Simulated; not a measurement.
input.yaml

```yaml
crystal:
  lattice:
    - [0.0, 3.0801228533, 3.0801228533]
    - [3.0801228533, 0.0, 3.0801228533]
    - [3.0801228533, 3.0801228533, 0.0]
  atoms:
    - { symbol: Li, position: [0.0, 0.0, 0.0] }
    - { symbol: Li, position: [0.25, 0.25, 0.25] }
    - { symbol: Zn, position: [0.5, 0.5, 0.5] }
    - { symbol: Zn, position: [0.75, 0.75, 0.75] }
basis:
  ecutwfc: 420
kpoints:
  mp_grid: { grid: [12, 12, 12] }
  band_path:
    path:
      - [[0.0, 0.0, 0.0], [0.5, 0.0, 0.5], [0.625, 0.25, 0.625]]
      - [[0.375, 0.375, 0.75], [0.0, 0.0, 0.0], [0.5, 0.5, 0.5], [0.5, 0.25, 0.75], [0.5, 0.0, 0.5]]
    npoints: 14
hamiltonian:
  xc: pbe
scf:
  occupations: { method: gaussian, width: 0.1 }
  n_extra_bands: 10
output:
  forces: true
  stress: true
  eigenvalues: true
  populations: true
  dos: { projected: true, de: 0.02, nscf_kmesh: { grid: [18, 18, 18] } }
  bader: true
```

Command:
```bash
dft run input.yaml --threads 1 --pin off --max-ram 2560MiB --backend cpu --events-out ev --progress --plain --runs-dir out
```

Level of theory: DFT PBE, scalar-relativistic, plane waves, PAW.

From the run's log, abridged:

```
scf.n_extra_bands = 10 over 15 filled bands (N_el = 30.0): the run solves 25 bands
Pseudopotentials: kind: paw
Pseudopotential: Li, paw, valence charge 3, recommended cutoff 420 eV (normal)
Pseudopotential: Zn, paw, valence charge 12, recommended cutoff 420 eV (normal)
Functional definition: PBE
Crystal: 4 atoms, lattice volume = 58.443 Å³
Basis set: ecut = 420 eV, 1139 PW (Γ), exchange–correlation on 60×60×60 points (8 copies of the dense FFT grid, shifted against one another)
Bands: 25, of which v1, the nominal top of the filled ones, is band 15 counted from 1 (14 counted from 0)
Symmetry: 48 space group operations
Space group: Fd-3m (ITA 227), of the structure as read, at distance tolerance 3.9e-5 Å
k-points: 72 of 1728
Initial density: superposition of atomic densities (neutral atoms: chi_scale 0, normalization atom), corrected by the library's trained network
Initial wavefunctions: pseudopotential atomic-orbital guess
Functional: x = pbe(κ = 0.804, μ = 0.21951497), c = pbe(β = 0.06672455)
SCF iter   1: F=—  HF=-7048.313283 eV  |F-HF|=—  |Δ(HF+E_count)|=         —  Δρ=1.32e-3  dr2=6.65e-4  ethr=1.77e-3  ⟨swp⟩=5.7  Hψ=7645  notcnv=0  defer=98
SCF iter   2: F=—  HF=-7048.312137 eV  |F-HF|=—  |Δ(HF+E_count)|=   1.15e-3  Δρ=1.17e-3  dr2=5.31e-4  ethr=2.22e-6  ⟨swp⟩=2.0  Hψ=3166  notcnv=0  defer=106
SCF iter   3: F=—  HF=-7048.311947 eV  |F-HF|=—  |Δ(HF+E_count)|=   1.90e-4  Δρ=4.36e-4  dr2=1.28e-4  ethr=1.77e-6  ⟨swp⟩=2.0  Hψ=2254  notcnv=0  defer=106
SCF iter   4: F=—  HF=-7048.311931 eV  |F-HF|=—  |Δ(HF+E_count)|=   1.58e-5  Δρ=1.34e-4  dr2=1.93e-5  ethr=4.26e-7  ⟨swp⟩=2.3  Hψ=2457  notcnv=0  defer=106
SCF iter   5: F=—  HF=-7048.311924 eV  |F-HF|=—  |Δ(HF+E_count)|=   7.68e-6  Δρ=1.39e-4  dr2=5.53e-6  ethr=6.42e-8  ⟨swp⟩=2.2  Hψ=1942  notcnv=0  defer=106
SCF iter   6: F=—  HF=-7048.311923 eV  |F-HF|=—  |Δ(HF+E_count)|=   3.58e-7  Δρ=7.44e-5  dr2=2.05e-6  ethr=1.84e-8  ⟨swp⟩=1.0  Hψ=1536  notcnv=0  defer=106
SCF iter   7: F=—  HF=-7048.311923 eV  |F-HF|=—  |Δ(HF+E_count)|=   5.20e-7  Δρ=3.30e-5  dr2=4.33e-7  ethr=6.83e-9  ⟨swp⟩=2.1  Hψ=2260  notcnv=0  defer=106
SCF iter   8: F=-7048.311923 eV  HF=-7048.311923 eV  |F-HF|=1.81e-8  |Δ(HF+E_count)|=   1.43e-7  Δρ=6.70e-6  dr2=1.81e-8  ethr=3.33e-10  ⟨swp⟩=6.8  Hψ=7941  notcnv=0
SCF 1 converged in 8 iterations: F = -7048.311923 eV  dr2 = 1.81e-8
SCF converged after 8 iterations
Free energy (F): -7048.311923 eV
Harris-Foulkes:  -7048.311923 eV  (|F-HF|=1.81e-8)
Internal energy: -7048.304281 eV  (E = F + TS)
E sigma→0 (E₀):  -7048.308102 eV
Entropy (-TS):   -0.007641 eV (-1.910 meV/atom)
Fermi energy:    6.535335 eV
--- Per-component energies (eV) ---
  E_band       = -146.315949
  E_kinetic    = 306.344238
  E_local      = -3883.710556  (includes V_loc(G=0)·N_el)
  E_nonlocal   = 1151.684079
  E_hartree    = 1608.525541
  E_xc         = -297.260014
  E_vxc        = -133.281776  (∫ρ·V_xc dr)
  E_paw        = -3688.986796  (= ΣΔE_a)
  E_vpaw       = -804.391565  (= ΣTr[D̂ρ^β])
  E_aug_tail   = -0.000829  (compensation charges beyond the density's cutoff)
  E_ewald      = -2244.899944
  E_smearing   = -0.007641  (= −TS)
--- Forces (eV/Å), atoms counted from 1 ---
  atom   1  Li     0.00000000     0.00000000     0.00000000
  atom   2  Li     0.00000000     0.00000000     0.00000000
  atom   3  Zn     0.00000000     0.00000000     0.00000000
  atom   4  Zn     0.00000000     0.00000000     0.00000000
--- Stress (GPa, compression-positive) ---
        0.021203       0.000000       0.000000
        0.000000       0.021203       0.000000
        0.000000       0.000000       0.021203
  P = ⅓ Tr σ = 0.0212 GPa (0.212 kbar)
--- Band table (eV; the first three rows and the last of 72) ---
  k-point 0: bands = ["-39.4231", "-39.3691", "-1.1354", "-0.7326", "-0.7326", "-0.7326", "-0.7159", "-0.7159", "-0.3278", "-0.3278", "-0.3278", "-0.1342", "-0.1342", "9.9937", "9.9937", "9.9937", "10.1172", "10.1172", "10.1172", "11.6183", "12.6777", "12.6777", "12.6777", "14.4148", "16.0109"]
  k-point 1: bands = ["-39.4224", "-39.3698", "-1.0760", "-0.7563", "-0.7563", "-0.7297", "-0.6868", "-0.6868", "-0.3296", "-0.3296", "-0.3215", "-0.1336", "-0.1336", "8.5074", "9.4286", "9.4286", "10.7953", "10.8050", "10.8050", "12.2249", "12.3479", "12.3479", "12.9634", "14.6212", "16.5284"]
  k-point 2: bands = ["-39.4204", "-39.3717", "-0.9187", "-0.7756", "-0.7756", "-0.7204", "-0.6549", "-0.6549", "-0.3307", "-0.3307", "-0.2818", "-0.1330", "-0.1330", "6.9606", "8.9507", "8.9507", "10.6443", "11.3032", "11.3032", "12.0630", "12.0630", "12.8880", "14.0367", "15.4354", "17.7260"]
  k-point 71: bands = ["-39.3958", "-39.3958", "-0.8238", "-0.8238", "-0.6309", "-0.6309", "-0.4771", "-0.4771", "-0.4032", "-0.4032", "-0.0833", "-0.0833", "2.5620", "2.5620", "5.0161", "5.0161", "11.3654", "11.3654", "12.9603", "12.9603", "17.7024", "17.7024", "17.8718", "17.8718", "19.7943"]
--- Löwdin populations: 4 sites ---
  site symbol q [e]
     0     Li      2.9395
     1     Li      2.9395
     2     Zn     11.4022
     3     Zn     11.4022
  spilling = 0.043890 (of n_electrons = 30.000000)
--- Bader charges: 4 sites ---
  site symbol charge [e]  shift [e]
     0     Li      0.8207     0.0004
     1     Li      0.8207     0.0004
     2     Zn     -0.8206     0.0004
     3     Zn     -0.8207     0.0004
  estimated error of the sums over rays = 2.4e-4 e
```

Self-consistency was reached.

Time: 57 s on 1 thread of AMD EPYC 7R43 64-Core Processor (Zen 3), on a shared host, peak memory 0.48 GiB.